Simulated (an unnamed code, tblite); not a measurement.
CdPS₃: GFN2-xTB, run from Python

These are simulated results from tblite 0.8.0, not measurements. The cell began as a measured structure and was relaxed with r2SCAN+rVV10 in plane waves (unnamed code). All runs are without spin polarisation.

Space group R-3 (No. 148), trigonal; a = 6.213 Å, c = 19.576 Å in the conventional setting, 21.82 Å³ an atom. Cd has 6 S at 2.71–2.74 Å; P has 3 S at 2.03 Å and 1 P at 2.24 Å; S has 1 P at 2.03 Å and 2 Cd at 2.71–2.74 Å.

tblite solves periodic systems at the zone centre alone, so the script builds a cluster of 2×2×1 conventional cells (120 atoms), which folds in a coarse mesh of k points.

run.py reads:

```python
import json
from ase import Atoms
from ase.build import make_supercell
from ase.units import Bohr, GPa, Hartree
from tblite.interface import Calculator

atoms = Atoms(['Cd', 'Cd', 'P', 'P', 'S', 'S', 'S', 'S', 'S', 'S'],
              cell=[[3.10668641, 1.79364624, 6.52528946], [-3.10668641, 1.79364624, 6.52528946], [0.0, -3.58729247, 6.52528946]],
              scaled_positions=[[0.330125785, 0.330125785, 0.330125785], [0.670083548, 0.670083548, 0.670083548], [0.057323303, 0.057323303, 0.057323303], [0.94288603, 0.94288603, 0.94288603], [0.768802305, 0.39629442, 0.094071601], [0.094071601, 0.768802305, 0.39629442], [0.39629442, 0.094071601, 0.768802305], [0.231407028, 0.603914914, 0.906137733], [0.906137733, 0.231407028, 0.603914914], [0.603914914, 0.906137733, 0.231407028]],
              pbc=True)
cluster = make_supercell(atoms, [[0, 2, -2], [2, -2, 0], [-1, -1, -1]])
calc = Calculator('GFN2-xTB', cluster.numbers, cluster.positions / Bohr, lattice=cluster.cell[:] / Bohr, periodic=cluster.pbc)
calc.set('temperature', 0.02 / Hartree)
calc.set('max-iter', 150)
res = calc.singlepoint()
levels = res.get('orbital-energies') * Hartree
nv = round(res.get('orbital-occupations').sum() / 2)
cells = len(cluster) // len(atoms)
out = {'energy_per_cell': res.get('energy') * Hartree / cells, 'homo': levels[nv - 1], 'lumo': levels[nv],
       'stress': (-res.get('virial') * Hartree / cluster.get_volume() / GPa).tolist(), 'charges': res.get('charges')[:len(atoms)].tolist(), 'electrons': 2 * nv / cells}
json.dump(out, open('results.json', 'w'))
for key, value in out.items():
    print(key, value)
```

Command: `python run.py`.

Output:

```
------------------------------------------------------------
  cycle        total energy    energy error   density error
------------------------------------------------------------
      1     -303.5277250935  -3.0470150E+02   5.4727534E-01
      2     -312.8723466459  -9.3446216E+00   3.8511586E-01
      3     -313.0601274525  -1.8778081E-01   1.2465371E-01
      4     -313.0811641929  -2.1036740E-02   8.0234966E-02
      5     -313.1309450721  -4.9780879E-02   2.2573509E-02
      6     -313.1302998473   6.4522478E-04   8.5834624E-03
      7     -313.1328833239  -2.5834766E-03   1.6864450E-03
      8     -313.1330308279  -1.4750393E-04   7.1573596E-04
      9     -313.1329601773   7.0650535E-05   1.2940885E-03
     10     -313.1330370017  -7.6824400E-05   2.0489305E-04
     11     -313.1330326263   4.3753690E-06   2.8591137E-04
     12     -313.1330367703  -4.1439904E-06   1.1242318E-04
     13     -313.1330372828  -5.1245610E-07   2.0645092E-05
     14     -313.1330373023  -1.9532763E-08   2.1351707E-06
------------------------------------------------------------

energy_per_cell -710.0653295846781
homo -10.25406046373289
lumo -7.794055706903426
stress [[2.09159237035109, -0.00011001642894282745, 2.0413495562985423e-06], [-0.00011001642894303093, 2.0914717247096815, 2.0248623292389373e-06], [2.0413495562633887e-06, 2.0248623294386702e-06, 1.1874433719995792]]
charges [0.28313554329796164, 0.28314844801912287, 0.28900021430125156, 0.2889986834534253, -0.19071434668632978, -0.1907163957403674, -0.19071281083289518, -0.1907060477337461, -0.19070731602581187, -0.19071518536589]
electrons 50.0
```

The cycle table is in hartree for the whole cluster, and the lines after it are in eV (the energy for one cell). The printed stress is in GPa and positive in compression, and the pressure is its mean diagonal.

GFN2-xTB gives a gap of 2.46 eV. On the same cell, plane-wave PBE (unnamed code, 6×6×6 k points and the special points) gives a gap of 1.85 eV and r2SCAN a gap of 2.35 eV; on shared hosts these took about 30 and 72 core-seconds on the 10-atom cell. Semilocal gaps usually lie below measured ones. xTB was fitted to molecules, so gaps, charges and pressures of solids can be far off, and the gap also depends on the size of the cluster.

The same script was run on cells scaled at fixed shape and fractional coordinates:

| volume (Å³/atom) | energy (meV/atom) | pressure (GPa, positive in compression) | gap (eV) |
| --- | --- | --- | --- |
| 19.20 | 114.2 | 13.45 | 3.53 |
| 20.51 | 33.4 | 6.78 | 2.93 |
| 21.82 | 0.0 | 1.79 | 2.46 |
| 23.13 | 1.2 | -1.88 | 2.09 |
| 24.43 | 28.3 | -4.61 | 1.79 |

A Birch-Murnaghan fit puts the minimum at 22.40 Å³/atom, 2.7 % above the given cell, with a bulk modulus of 63.3 GPa at fixed shape.

xTB was fitted mostly to molecules, and a small cluster samples few k points, so gaps, pressures and kinks along a curve can be far from a solid's.

The runs are scalar-relativistic, without spin-orbit coupling.
